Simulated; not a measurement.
SiO2: checking dH/dP = V

Theory: DFT r2SCAN, scalar-relativistic, plane waves, PAW. (500 eV cutoff, 4×6×6 k-mesh, Gaussian smearing of 0.02 eV, no spin polarisation)

Starting point, cell and atoms relaxed:

```xyz
12
Lattice="8.2914 0.0000 0.0000 0.0000 4.3967 2.4887 0.0000 -4.3967 2.4887" Properties=species:S:1:pos:R:3 pbc="T T T"
Si    7.7718    1.4467    2.5111
Si    3.6261   -1.4467    2.5111
Si    4.6653    1.4467    2.5111
Si    0.5196   -1.4467    2.5111
O     0.0000    0.0000    3.0019
O     4.4947   -1.9004    1.2324
O     2.0729   -1.3820    2.0891
O     3.7967    1.9004    1.2324
O     6.2186    1.3820    2.0891
O     0.3490    1.9004    1.2324
O     4.1457    0.0000    3.0019
O     7.9424   -1.9004    1.2324
```

Cell and atoms were relaxed at each target pressure within the start's symmetry (Ama2), at zero temperature; other phases can be more stable under pressure. H = E + PV with P the target; E is the free energy at the smearing used, whose derivative the pressure is, per atom and counted from zero pressure.

```
P (GPa) V (Å³/atom) E − E0 (meV) H − H0 (meV)
      0       15.121           0.0           0.0
      2       14.083           6.2         182.0
      5       13.014          29.0         435.1
     10       11.875          80.9         822.0
     20       10.566         199.5        1518.4
```

Thermodynamics gives dH/dP = V along a relaxed path. Integrate V over P by the trapezoid rule and compare with the computed enthalpies.

With 1 eV/Å³ = 160.22 GPa, each step adds the mean volume times ΔP / 160.22:
```json
{"P (GPa)": "2", "∫V dP (meV)": "182.3", "H − H0 (meV)": "182.0", "difference (meV)": "0.3"}
{"P (GPa)": "5", "∫V dP (meV)": "436.0", "H − H0 (meV)": "435.1", "difference (meV)": "0.8"}
{"P (GPa)": "10", "∫V dP (meV)": "824.3", "H − H0 (meV)": "822.0", "difference (meV)": "2.3"}
{"P (GPa)": "20", "∫V dP (meV)": "1524.7", "H − H0 (meV)": "1518.4", "difference (meV)": "6.3"}
```

V(P) curves upward, so the trapezoid rule runs high; integrating a smooth curve through the same points (P as a polynomial of degree 4 in ln V) puts that excess at about 6.6 meV at 20 GPa, against the 6.3 meV found.

At 20 GPa, how much of the enthalpy change is stored energy and how much is the PV term?

E rises by 199 meV/atom and PV is 20 × 10.566 / 160.22 = 1319 meV/atom, so PV makes 87 % of ΔH. So between rival structures at high pressure a small difference in volume can outweigh the difference in energy: 1 % of this volume is worth 13.2 meV/atom at this pressure.

What bulk modulus do the lowest pressures give?

From the pressures that the runs reached, -2.02 GPa (16.541 Å³) and 2.02 GPa (14.083 Å³), B = −ΔP/Δln V = 4.04 / 0.1609 = 25 GPa, a mean over that range. Where layers or molecules are held by dispersion forces, this functional describes the zero-pressure volume and B poorly.

The gap is 6.137 eV at -2.02 GPa and 6.630 eV at 2.02 GPa. What pressure coefficient and volume deformation potential follow?

dE_g/dP = 122.0 meV/GPa, and a_V = dE_g/d ln V = −B dE_g/dP = -3.07 eV. A gap that opens under pressure, with a_V of several eV below zero, is what an s-like antibonding conduction edge gives, since compression pushes it up. If the edges move to other points of the zone within the range, this is a mean of two slopes. Gaps are generalised Kohn–Sham gaps over the whole zone.

This form isn't the usual stable structure of the compound.

Run times: 11 of the runs behind this (inputs of 12 atoms) needed 53 s to 5.8 min of wall time each (median 2.1 min), on 2 threads of various AMD EPYC and Intel Xeon processors. Among them: r2SCAN cell relaxation, 1.8 min. Launch command: `dft run input.yaml --threads 2 --pin off --max-ram 5120MiB --backend cpu --events-out ev --progress --plain --runs-dir out`. The hosts were shared, and the program was a development build.
